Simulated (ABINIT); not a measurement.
## LaP: optical spectrum with PBE

LaP:

```xyz
2
Lattice="0.0000 3.0125 3.0125 3.0125 0.0000 3.0125 3.0125 3.0125 0.0000" Properties=species:S:1:pos:R:3 pbc="T T T"
La    0.0000    0.0000    0.0000
P     3.0125    3.0125    3.0125
```

```
Program             : ABINIT 10.8.3 (patched build)
Task                : optical spectrum
Functional          : PBE
Potentials or basis : SPMS NC PBE v1.0
Cutoff              : 1088 eV
k mesh              : 6 × 6 × 6, with 4 shifts
Occupations         : fermi-dirac, width 0.05 eV
Spin                : no spin polarisation
Bands in the sums   : 20
Broadening (eV)     : 0.15
Scissor shift (eV)  : 0
Tensor components   : [11]
```

```yaml
Pressure: 1.1 GPa
```

Dielectric function (mean over the directions given):
| energy (eV) | real part | imaginary part |
| --- | --- | --- |
| 0.33 | 23.41 | 6.46 |
| 0.76 | 10.80 | 17.03 |
| 1.31 | 9.46 | 6.72 |
| 1.74 | 10.43 | 9.86 |
| 2.29 | 7.08 | 8.31 |
| 2.83 | 8.96 | 8.15 |
| 3.27 | 6.62 | 10.18 |
| 3.81 | 4.28 | 10.11 |
| 4.25 | 2.54 | 7.92 |
| 4.79 | 1.97 | 8.00 |
| 5.33 | 2.62 | 8.47 |
| 5.77 | 1.10 | 7.74 |
| 6.31 | -1.30 | 9.09 |
| 6.75 | -1.96 | 6.08 |
| 7.29 | -2.87 | 5.45 |
| 7.84 | -3.31 | 2.91 |
| 8.27 | -2.59 | 2.82 |
| 8.82 | -1.76 | 1.50 |
| 9.36 | -0.95 | 1.39 |
| 9.80 | -0.87 | 1.22 |
| 10.34 | -0.17 | 1.04 |
| 10.78 | 0.13 | 1.89 |
| 11.32 | -0.50 | 1.43 |
| 11.86 | -0.21 | 1.24 |
| 12.30 | -0.21 | 1.48 |
| 12.84 | -0.81 | 1.08 |
| 13.28 | -0.50 | 0.55 |
| 13.82 | -0.20 | 0.32 |
| 14.37 | 0.16 | 0.13 |
| 14.80 | 0.45 | 0.11 |
| 15.35 | 0.77 | 0.12 |
| 15.89 | 1.09 | 0.40 |
| 16.33 | 1.34 | 0.48 |
| 16.87 | 1.19 | 0.87 |
| 17.31 | 1.32 | 0.97 |
| 17.85 | 1.13 | 1.15 |
| 18.39 | 0.91 | 1.01 |
| 18.83 | 1.20 | 1.06 |
| 19.38 | 1.28 | 1.43 |
| 19.92 | 1.03 | 2.31 |

Run time: 5.1 min on 1 thread of Arm Neoverse V2, on a shared host, peak memory 1.6 GiB.

Caveat: the intraband (Drude) term is left out; spectra need much finer meshes, so this one isn't converged; independent-particle spectra lack excitons. The run has no spin-orbit coupling, so splittings on La are missing.
